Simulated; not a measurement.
# AlIr: equation of state with PBEsol

AlIr:

```
Ir Al
1.0
     2.99455    0.00000    0.00000
     0.00000    2.99455    0.00000
     0.00000    0.00000    2.99455
Ir Al
1 1
Direct
  0.50000 0.50000 0.50000
  0.00000 0.00000 0.00000
```

The cell comes from a database or a generator and needn't be the stable form of this composition.

```yaml
Program: an electronic-structure code
Task: equation of state
Functional: PBEsol
Potentials_or_basis: built-in PAW
Cutoff: 420 eV
Density_cutoff: 1680 eV
k_mesh: 9 × 9 × 9
Occupations: fermi-dirac, width 0.05 eV
Spin: no spin polarisation
```

```
Equilibrium volume                      : 13.35 Å³/atom
Bulk modulus                            : 246 GPa
Pressure derivative of the bulk modulus : 4.6
```

Energy against volume, from the lowest point:
```
volume (Å³/atom)  energy (meV/atom)
          12.621              33.25
          12.890              12.45
          13.158               1.72
          13.427               0.00
          13.695               6.32
          13.964              19.84
          14.232              39.78
```

All runs of the series together: 5.2 s on 2 threads of Arm Neoverse V1, on a shared host.

Spin-orbit coupling is left out, which matters for the levels of Ir.
